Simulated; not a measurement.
A plane-wave DFT run (scalar-relativistic PAW potentials unless the input names others): input and command.

```yaml
crystal:
  lattice:
    - [6.4724071718, 0.0, 0.0]
    - [0.0, 6.8943988923, 0.0]
    - [0.0, 0.0, 4.2987117724]
  atoms:
    - { symbol: Ca, position: [0.0, 0.0, 0.0] }
    - { symbol: Ca, position: [0.5, 0.5, 0.5] }
    - { symbol: Br, position: [0.2532454483, 0.3459813437, 0.0] }
    - { symbol: Br, position: [0.7467545517, 0.6540186563, 0.0] }
    - { symbol: Br, position: [0.7532454483, 0.1540186563, 0.5] }
    - { symbol: Br, position: [0.2467545517, 0.8459813437, 0.5] }
kpoints:
  mp_grid: { grid: [4, 4, 6] }
hamiltonian:
  xc: pbe
  dispersion: d3bj
  pseudopotentials: { kind: paw, source: jth }
scf:
  occupations: { method: gaussian, width: 0.02 }
output:
  forces: true
  eigenvalues: true
  stress: true
```

```bash
dft run input.yaml --threads 1 --pin off --max-ram 2560MiB --backend cpu --events-out ev --progress --plain --runs-dir out
```

Abridged log:
```
Warning: <dir> the checks of this Ca dataset prove no rule for summing its radial tables, as where they were carried onto another mesh than they were made on, and Gregory's rule is taken, under which a leading mesh point left out moves its sums only by what lay on the interval it spanned. ...
Warning: <dir> the checks of this Br dataset prove no rule for summing its radial tables, as where they were carried onto another mesh than they were made on, and Gregory's rule is taken, under which a leading mesh point left out moves its sums only by what lay on the interval it spanned. ...
Pseudopotentials: kind: paw
Pseudopotential: Ca, paw, valence charge 10, recommended cutoff 870 eV (normal)
Pseudopotential: Br, paw, valence charge 7, recommended cutoff 300 eV (normal)
Functional definition: PBE
Crystal: 6 atoms, lattice volume = 191.823 Å³
Basis set: ecut = 870 eV, 11203 PW (Γ), exchange–correlation on 160×180×108 points (8 copies of the dense FFT grid, shifted against one another)
Bands: 30, of which v1, the nominal top of the filled ones, is band 24 counted from 1 (23 counted from 0)
Symmetry: 8 space group operations
Space group: Pnnm (ITA 58), of the structure as read, at distance tolerance 5.8e-5 Å
k-points: 36 of 96
Initial density: superposition of atomic densities (chi_scale 0.1, normalization cell, long waves kept (reshape's long-wave potential 0.00 eV rms))
Initial wavefunctions: pseudopotential atomic-orbital guess
Functional: x = pbe(κ = 0.804, μ = 0.21951497), c = pbe(β = 0.06672455)
SCF iter   1: F=—  HF=-14772.738303 eV  |F-HF|=—  |Δ(HF+E_count)|=         —  Δρ=5.32e-2  dr2=1.09e1  ethr=3.10e-3  ⟨swp⟩=6.4  Hψ=5571  notcnv=0
SCF iter   2: F=—  HF=-14769.642014 eV  |F-HF|=—  |Δ(HF+E_count)|=    3.10e0  Δρ=1.60e-2  dr2=1.08e0  ethr=3.10e-3  ⟨swp⟩=5.0  Hψ=2799  notcnv=0  defer=64
SCF iter   3: F=—  HF=-14769.317550 eV  |F-HF|=—  |Δ(HF+E_count)|=   3.24e-1  Δρ=7.50e-3  dr2=2.11e-1  ethr=2.25e-3  ⟨swp⟩=4.2  Hψ=2023  notcnv=0  defer=66
SCF iter   4: F=—  HF=-14769.278992 eV  |F-HF|=—  |Δ(HF+E_count)|=   3.86e-2  Δρ=2.21e-3  dr2=9.95e-3  ethr=4.40e-4  ⟨swp⟩=4.6  Hψ=2701  notcnv=0  defer=68
SCF iter   5: F=—  HF=-14769.282628 eV  |F-HF|=—  |Δ(HF+E_count)|=   3.64e-3  Δρ=5.06e-4  dr2=6.47e-4  ethr=2.07e-5  ⟨swp⟩=3.9  Hψ=2373  notcnv=0  defer=32
automatic band count: iteration 5 solves 29 bands in place of 30: the levels show a gap, and the empty bands left out lie too high to hold charge; the band table lists the bands solved (type scf.n_extra_bands for more)
SCF iter   6: F=—  HF=-14769.283318 eV  |F-HF|=—  |Δ(HF+E_count)|=   6.90e-4  Δρ=1.36e-4  dr2=5.87e-5  ethr=1.35e-6  ⟨swp⟩=2.0  Hψ=2024  notcnv=0  defer=32
SCF iter   7: F=—  HF=-14769.283468 eV  |F-HF|=—  |Δ(HF+E_count)|=   1.50e-4  Δρ=4.10e-5  dr2=7.82e-6  ethr=1.22e-7  ⟨swp⟩=2.1  Hψ=1508  notcnv=0  defer=32
SCF iter   8: F=—  HF=-14769.283487 eV  |F-HF|=—  |Δ(HF+E_count)|=   1.84e-5  Δρ=1.25e-5  dr2=4.91e-7  ethr=1.63e-8  ⟨swp⟩=2.0  Hψ=1516  notcnv=0  defer=32
SCF iter   9: F=-14769.283488 eV  HF=-14769.283488 eV  |F-HF|=3.12e-8  |Δ(HF+E_count)|=   1.09e-6  Δρ=2.50e-6  dr2=1.74e-8  ethr=2.08e-10  ⟨swp⟩=13.9  Hψ=6735  notcnv=0
SCF 1 converged in 9 iterations: F = -14769.283488 eV  dr2 = 1.74e-8
SCF converged after 9 iterations
Free energy (F): -14769.283488 eV
Harris-Foulkes:  -14769.283488 eV  (|F-HF|=3.12e-8)
Internal energy: -14769.283488 eV  (E = F + TS)
E sigma→0 (E₀):  -14769.283488 eV
Fermi energy:    4.661837 eV
  E_disp       = -1.468530  (pairwise vdW)
--- Forces (eV/Å), atoms counted from 1 ---
  atom   1  Ca     0.00000000     0.00000000     0.00000000
  atom   2  Ca     0.00000000     0.00000000     0.00000000
  atom   3  Br     0.00160717     0.00456870     0.00000000
  atom   4  Br    -0.00160717    -0.00456870     0.00000000
  atom   5  Br     0.00160717    -0.00456870     0.00000000
  atom   6  Br    -0.00160717     0.00456870     0.00000000
--- Stress (GPa, compression-positive) ---
       -0.007316       0.000000       0.000000
        0.000000      -0.015546       0.000000
        0.000000       0.000000      -0.023025
  P = ⅓ Tr σ = -0.0153 GPa (-0.153 kbar)
```

Apart from outputs, empty bands and the relaxation, which only the reference makes, the input differs from a reference run on usual settings in hamiltonian.pseudopotentials: not typed → {"kind": "paw", "source": "jth"}; basis.ecutwfc: 420 → not typed. The reference, at the same geometry, ended its own course with pressure 0.00 GPa, largest force 0.002 eV/Å, gap on the mesh 4.54 eV. This run converged in 9 SCF iterations with a total energy on another zero, pressure -0.02 GPa, largest force 0.005 eV/Å, gap on the mesh 4.54 eV.

The run took 35 s on 1 thread of Intel(R) Xeon(R) Platinum 8488C (Sapphire Rapids), on a shared host, peak memory 1 GiB.